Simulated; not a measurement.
The system is SiRu.

```
Ru Si
1.0
     4.70860    0.00000    0.00000
     0.00000    4.70860    0.00000
     0.00000    0.00000    4.70860
Ru Si
4 4
Direct
  0.12941 0.12941 0.12941
  0.37059 0.87059 0.62941
  0.62941 0.37059 0.87059
  0.87059 0.62941 0.37059
  0.83758 0.83758 0.83758
  0.66242 0.16242 0.33758
  0.33758 0.66242 0.16242
  0.16242 0.33758 0.66242
```

The cell comes from a database or a generator and needn't be the stable form of this composition.

Program: an electronic-structure code. Alike in all runs: task band structure; potentials or basis all-electron LAPW, scalar-relativistic; no spin polarisation; cell as given; k mesh 6 × 6 × 6; cutoff (eV) 266; smearing fermi-dirac 0.05 eV; basis error allowed 0.002 eV/atom.

Task: Order these runs on this cell by their pressure, lowest first.
A. level PBE
B. level LDA
C. level PBEsol

Result: B (-6.8 GPa), C (-2.4 GPa), A (4.3 GPa).

Run times: 3 timed runs behind this (inputs of 8 atoms) needed 73 to 79 s of wall time each, on 4 threads of Intel Xeon at 2.5 GHz (Skylake/Cascade Lake). The hosts were shared, and the program was a development build.
